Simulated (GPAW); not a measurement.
ZrSiTe:

```xyz
6
Lattice="3.6900 0.0000 0.0000 0.0000 3.6900 0.0000 0.0000 0.0000 9.5600" Properties=species:S:1:pos:R:3 pbc="T T T"
Te    1.8450    0.0000    3.4416
Te    0.0000    1.8450    6.1184
Zr    1.8450    0.0000    7.3612
Zr    0.0000    1.8450    2.1988
Si    1.8450    1.8450    0.0000
Si    0.0000    0.0000    0.0000
```

Base run:

- Program: GPAW 26.7.0
- Functional: LDA
- Potentials or basis: the program's PAW data sets (release 1.2.1) made for this functional
- Cutoff: 600 eV
- Basis: pw
- k mesh: 7 × 7 × 3
- Occupations: gaussian, width 0.1 eV
- Spin: no spin polarisation

Its results: band gap on the k mesh none (metal or under the smearing width); pressure -5.0 GPa; largest force 0.965 eV/Å.

Question: The run is repeated on the same cell with these changes: functional from LDA to RPBE. What comes out?

Answer: Band gap on the k mesh none (metal or under the smearing width); pressure 2.5 GPa; largest force 1.064 eV/Å.

RPBE binds less tightly than LDA, so the same cell stands under more pressure.

Caveats: forces of over 1 eV/Å show positions far from the minimum, so gaps and moduli don't describe the material at rest (some runs).

Wall times with 6 atoms in the input: LDA single point, 62 s; RPBE single point, 64 s. They ran on one thread of Arm Neoverse V2. The times give a sense of scale, and aren't a controlled comparison. The hosts were shared, so the times are rough.
